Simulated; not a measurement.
## PbO (Litharge) under changes of volume

One of the cells (19.940 Å³/atom); the others are scaled copies at fixed shape and fractional positions:

```
Pb O
1.0
     3.99000    0.00000    0.00000
     0.00000    3.99000    0.00000
     0.00000    0.00000    5.01000
Pb O
2 2
Cartesian
  1.9950 0.0000 3.8076
  0.0000 1.9950 1.2024
  1.9950 1.9950 0.0000
  0.0000 0.0000 0.0000
```

```yaml
Program: an electronic-structure code
Functional: r2SCAN
Potentials_or_basis: built-in PAW
Cutoff: "500 eV (not typed: the program's choice for these potentials)"
k_mesh: 7 × 7 × 6
Occupations: fermi-dirac, width 0.05 eV
Spin: no spin polarisation
```

| volume (Å³/atom) | energy over the lowest point (meV/atom) | pressure (GPa) | gap on the mesh (eV) | largest force (eV/Å) |
| --- | --- | --- | --- | --- |
| 18.744 | 19.07 | 5.8 | 1.60 | 0.485 |
| 19.142 | 7.61 | 3.5 | 1.64 | 0.169 |
| 19.541 | 1.44 | 1.5 | 1.68 | 0.124 |
| 19.940 | 0.00 | -0.3 | 1.71 | 0.395 |
| 20.339 | ? | ? | ? | ? |
| 20.738 | 9.40 | -3.4 | 1.76 | 0.878 |
| 21.136 | 19.40 | -4.7 | 1.79 | 1.093 |

Task: What does the run at 20.339 Å³/atom give?

Result: Energy over the lowest point 2.80 meV/atom; pressure -1.9 GPa; gap on the mesh 1.74 eV; largest force 0.645 eV/Å.

Worked out: A Birch-Murnaghan fit of order 3 (a polynomial in V^(-2/3)) to the other rows has its minimum at 19.87 Å³/atom with B0 = V·E''(V) = 87 GPa and B' = 4.5 at fixed shape and positions, which overstates the stiffness. It gives 2.80 meV/atom at 20.339 Å³/atom, against the run's 2.80, and -dE/dV = -1.9 GPa, against -1.9. A straight line through the other rows of the gap, of slope 1.54 eV per unit of ln V, gives 1.73 eV, against the run's 1.74.

Energies are extrapolated to zero smearing.

Caveats: odd divisions of the mesh miss points on the zone boundary, where band edges often lie, so the gap on the mesh can be too wide; spin-orbit coupling is left out, which as a rule narrows the gap of such compounds by several tenths of an eV; the PAW data sets come from PBE, with cores solved anew for the run's functional, which leaves a small shift of forces and pressure; forces of over 1 eV/Å show positions far from the minimum, so gaps and moduli don't describe the material at rest (some runs).

A mesh can miss the band edges.

Timing: 7 timed runs behind this (r2SCAN single point; inputs of 4 atoms) took 5.7 to 7.5 s of wall time each (median 6 s), on one thread of Intel Xeon at 2.3 GHz. Launch command: `dft run input.yaml --threads 1 --pin off --max-ram 3584MiB --backend cpu --events-out ev --progress --plain --runs-dir out`. The hosts were shared, and the program was a development build.
